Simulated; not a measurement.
## Relaxing platinum (fcc)

Level of theory: DFT, r2SCAN, plane waves (500 eV) with PAW, scalar-relativistic. (PAW data from PBE, frozen cores regenerated.)

k-point mesh 14×14×14, Fermi-Dirac smearing 0.1 eV, no spin polarisation. Cell and atoms relax.

Starting structure:

```
CELL_PARAMETERS angstrom
0.00000 1.96155 1.96155
1.96155 0.00000 1.96155
1.96155 1.96155 0.00000
ATOMIC_POSITIONS crystal
Pt 0.00000 0.00000 0.00000
```

Task: The pressure at the start is 3.9 GPa. By how much does the volume change?

Result: From 15.09 to 15.30 Å³ per atom, 1.4 %. The final cell has a = 3.941 Å.

Task: How much energy does the relaxation gain?

Result: 2.5 meV per atom.

The r2SCAN relaxation behind this needed 25 s of wall time on one thread (processor not recorded). The program was a development build.
